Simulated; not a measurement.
A plane-wave DFT run (scalar-relativistic PAW potentials unless the input names others): input and command.

```yaml
crystal:
  lattice:
    - [3.2586757625, 0.0, 0.0]
    - [0.0, 3.2586757625, 0.0]
    - [0.0, 0.0, 13.2629281781]
  atoms:
    - { symbol: Sc, position: [0.5, 0.5, 0.0995589808] }
    - { symbol: Cu, position: [0.0, 0.0, -0.0162248436] }
    - { symbol: Sc, position: [0.5, 0.5, 0.3444744434] }
    - { symbol: Cu, position: [0.0, 0.0, 0.2183085676] }
    - { symbol: Cu, position: [0.5, 0.5, 0.6566914324] }
    - { symbol: Sc, position: [0.0, 0.0, 0.5305255566] }
    - { symbol: Cu, position: [0.5, 0.5, 0.8912248436] }
    - { symbol: Sc, position: [0.0, 0.0, 0.7754410192] }
basis:
  ecutwfc: 420
kpoints:
  mp_grid: { grid: [10, 10, 3] }
hamiltonian:
  xc: pbe
scf:
  occupations: { method: fermi_dirac, width: 0.3 }
  n_extra_bands: 0
  max_iter: 75
output:
  forces: true
  eigenvalues: true
  stress: true
```

```bash
dft run input.yaml --threads 2 --pin off --max-ram 5120MiB --backend cpu --events-out ev --progress --plain --runs-dir out
```

Task: What will the program do with this input?

Result: The program refuses it, because of too few bands (scf.n_extra_bands: not typed → 0). Also changed, but not at fault: scf.occupations: {"method": "gaussian", "width": 0.1} → {"method": "fermi_dirac", "width": 0.3}. With the sound run's settings it is accepted.

Abridged log:
```
Error: inconsistent input (scf.n_extra_bands, scf.occupations.method): n_bands = 60 leaves no empty band above the 60 bands per channel that the deck's 120 electrons occupy, and the occupations search for the Fermi level (a smearing at a finite width, or tetrahedra): a level found among occupied bands alone can fill a metal as an insulator; raise scf.n_extra_bands until at least 61 bands are solved (omitted, it auto-derives to 79) (see scf.n_extra_bands in the input reference)
```